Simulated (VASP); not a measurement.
# BaCo2As2 (I4/mmm) in VASP: further runs, part 2 of 2

VASP 6.6.1. Earlier steps stand in the parts before.

### Step 3. Single point, PBE, collinear spin, typed start

INCAR reads:

```
ALGO = Normal
EDIFF = 1E-6
ENCUT = 520
GGA = PE
ISIF = 2
ISMEAR = 0
ISPIN = 2
LASPH = True
LCHARG = False
LMAXMIX = 4
LORBIT = 11
LREAL = False
LWAVE = False
MAGMOM = 0 0.58 0.58 0 0
NBANDS = 31
NELECT = 36.0
NELM = 150
PREC = Accurate
SIGMA = 0.1
```

KPOINTS reads:

```
k-points
0
Gamma
  2 2 2
```

POSCAR reads:

```
BaCo2As2
1.0
   -2.0009678431      2.0009678431      6.1956056272
    2.0009678431     -2.0009678431      6.1956056272
    2.0009678431      2.0009678431     -6.1956056272
Ba Co As
1 2 2
Direct
    0.0000000000      0.0000000000      0.0000000000
    0.7500000000      0.2500000000      0.5000000000
    0.2500000000      0.7500000000      0.5000000000
    0.6570818800      0.6570818800      0.0000000000
    0.3429181200      0.3429181200      0.0000000000
```

Potentials or basis: VASP PAW PBE potentials, release 64 (Ba_sv, Co, As).

On the command line:

```bash
$ cat potpaw_PBE.64/Ba_sv/POTCAR potpaw_PBE.64/Co/POTCAR potpaw_PBE.64/As/POTCAR > POTCAR
$ mpirun -np 1 vasp_std > vasp.out
```

OUTCAR:

```text
EDIFF = 1E-6
   ENCUT = 520
   GGA = PE
   ISIF = 2
   ISMEAR = 0
   ISPIN = 2
   LASPH = True
   LORBIT = 11
   LREAL = False
   NELECT = 36.0
   NELM = 150
   PREC = Accurate

 ion  position               nearest neighbor table
   1  0.000  0.000  0.000-   4 3.43   5 3.43   4 3.43   5 3.43   4 3.43   5 3.43   5 3.43   4 3.43
                             2 3.69   3 3.69   2 3.69   3 3.69   2 3.69   2 3.69   3 3.69   3 3.69
   2  0.750  0.250  0.500-   5 2.31   4 2.31   5 2.31   4 2.31   3 2.83   3 2.83   3 2.83   3 2.83
                             1 3.69   1 3.69   1 3.69   1 3.69
   3  0.250  0.750  0.500-   5 2.31   4 2.31   5 2.31   4 2.31   2 2.83   2 2.83   2 2.83   2 2.83
                             1 3.69   1 3.69   1 3.69   1 3.69
[... 486 lines left out ...]
 -----------------------------------------------------------------------------------
      0.00000      0.00000      0.00000         0.000000      0.000000     -0.000000
     -0.00000      2.00097      3.09780         0.000000      0.000000     -0.000000
      2.00097     -0.00000      3.09780         0.000000      0.000000     -0.000000
      0.00000      0.00000      8.14204        -0.000000     -0.000000      0.057899
      0.00000      0.00000      4.24917         0.000000      0.000000     -0.057899
 -----------------------------------------------------------------------------------
    total drift:                               -0.000000      0.000000      0.000000

  FREE ENERGIE OF THE ION-ELECTRON SYSTEM (eV)
  ---------------------------------------------------
  free  energy   TOTEN  =       -39.3644047208 eV

  energy  without entropy=      -39.3482713770  energy(sigma->0) =      -39.35633805

 total charge

# of ion       s       p       d       tot
------------------------------------------
    1        1.992   5.559   0.198   7.749
    2        0.391   0.427   7.317   8.135
    3        0.391   0.427   7.317   8.135
    4        1.218   1.433   0.066   2.717
    5        1.218   1.433   0.066   2.717
--------------------------------------------------
tot          5.210   9.279  14.964  29.452

 magnetization (x)

# of ion       s       p       d       tot
------------------------------------------
    1       -0.000  -0.000  -0.000  -0.001
    2        0.001   0.011   0.362   0.374
    3        0.001   0.011   0.362   0.374
    4       -0.001  -0.017  -0.002  -0.020
    5       -0.001  -0.017  -0.002  -0.020
--------------------------------------------------
tot          0.000  -0.012   0.720   0.708
```

It took 1.8 min on 1 thread of Intel Xeon Platinum 8488C (Sapphire Rapids), shared host; peak memory 0.47 GiB.

Results:

```yaml
Free_energy: -39.3644 eV
Largest_force: 0.058 eV/Å
Band_gap_on_the_k_mesh: none (metal or under the smearing width)
Net_moment: 0.71 μB per cell
Site_moments: Ba -0.00; Co +0.37; As -0.02 μB
Valence_electrons_inside_the_program's_atomic_spheres: Ba 7.75; Co 8.13; As 2.72
```

Forces in eV/Å, atoms in the order of the input:
```
Ba   0.000  0.000  0.000
Co   0.000  0.000  0.000
Co   0.000  0.000  0.000
As   0.000  0.000  0.058
As   0.000  0.000 -0.058
```

Levels at points of the mesh, in eV from the Fermi level:
Spin up:
| k point | band 14 | band 15 | band 16 | band 17 | band 18 | band 19 | band 20 | band 21 | band 22 | band 23 |
| --- | --- | --- | --- | --- | --- | --- | --- | --- | --- | --- |
| (0.00, 0.00, 0.00) | -0.80 | -0.78 | -0.39 | -0.39 | -0.21 | -0.21 | 2.34 | 3.13 | 3.13 | 3.74 |
| (0.50, 0.00, 0.00) | -1.53 | -1.29 | -1.24 | -0.71 | -0.66 | 1.58 | 1.73 | 1.77 | 2.08 | 3.76 |
| (0.50, 0.50, 0.00) | -1.52 | -1.36 | -0.82 | -0.82 | -0.57 | -0.35 | 0.07 | 0.11 | 0.13 | 4.51 |
| (0.50, 0.50, 0.50) | -0.90 | -0.78 | -0.39 | -0.04 | -0.04 | 0.55 | 1.06 | 2.50 | 2.90 | 2.90 |
Spin down:
```tsv
k point	band 14	band 15	band 16	band 17	band 18	band 19	band 20	band 21
(0.00, 0.00, 0.00)	-0.59	-0.56	-0.24	0.10	0.10	0.23	2.33	3.28
(0.50, 0.00, 0.00)	-1.07	-1.05	-0.98	-0.44	-0.36	1.81	1.81	1.89
(0.50, 0.50, 0.00)	-1.25	-1.11	-0.43	-0.42	-0.41	-0.28	0.22	0.52
(0.50, 0.50, 0.50)	-0.70	-0.55	0.23	0.27	0.27	0.69	1.09	2.53
```

Caveat: the k mesh is coarse (spacing up to 1.11 Å⁻¹), so the values aren't converged; the cell carries a net charge on a neutralising background, which shifts energy and pressure; the cell is charged against a uniform background, so pressure and absolute levels hang on convention.

### Step 4. Single point, PBE

INCAR reads:

```
SYSTEM = BaCo2As2
PREC = Accurate ; ENCUT = 520
EDIFF = 1E-7 ; ISMEAR = 0
SIGMA = 0.1 ; LREAL = .False.
LASPH = .True. ; NELM = 100
ALGO = Normal ; ISIF = 2
LWAVE = .False. ; LCHARG = .False.
GGA = PE ; NBANDS = 27
```

KPOINTS reads:

```
regular mesh
0
Gamma
  2 2 2
  0 0 0
```

POSCAR is that of step 3.

On the command line:

```bash
$ cat potpaw_PBE.64/Ba_sv/POTCAR potpaw_PBE.64/Co/POTCAR potpaw_PBE.64/As/POTCAR > POTCAR
$ mpirun -np 1 vasp_std > vasp.out
```

Run time: 49 s. Hardware: 1 thread of Intel Xeon Platinum 8488C (Sapphire Rapids), shared host; peak memory 0.36 GiB.

The run converged. Its results:

| Property | Result |
| --- | --- |
| Free energy | -28.6691 eV |
| Pressure | 0.2 GPa |
| Largest force | 0.095 eV/Å |
| Band gap on the k mesh | none (metal or under the smearing width) |

Forces on the atoms (eV/Å):
```
Ba   0.000  0.000  0.000
Co   0.000  0.000  0.000
Co   0.000  0.000  0.000
As   0.000  0.000 -0.095
As   0.000  0.000  0.095
```

Stress tensor (GPa, compression positive):
```
-0.87  0.00  0.00
 0.00 -0.87  0.00
 0.00  0.00  2.43
```

Levels at points of the mesh, in eV from the Fermi level:
```tsv
k point	band 17	band 18	band 19	band 20	band 21	band 22
(0.00, 0.00, 0.00)	-0.62	-0.62	-0.20	0.30	2.37	2.37
(0.50, 0.00, 0.00)	-1.11	-1.06	0.55	0.79	0.99	1.54
(0.50, 0.50, 0.00)	-1.18	-0.95	-0.95	-0.62	0.01	0.08
(0.50, 0.50, 0.50)	-0.44	-0.44	-0.20	-0.10	0.82	2.09
```

Caveat: the k mesh is coarse (spacing up to 1.11 Å⁻¹), so the values aren't converged. The run has no spin-orbit coupling, so splittings on Ba are missing.
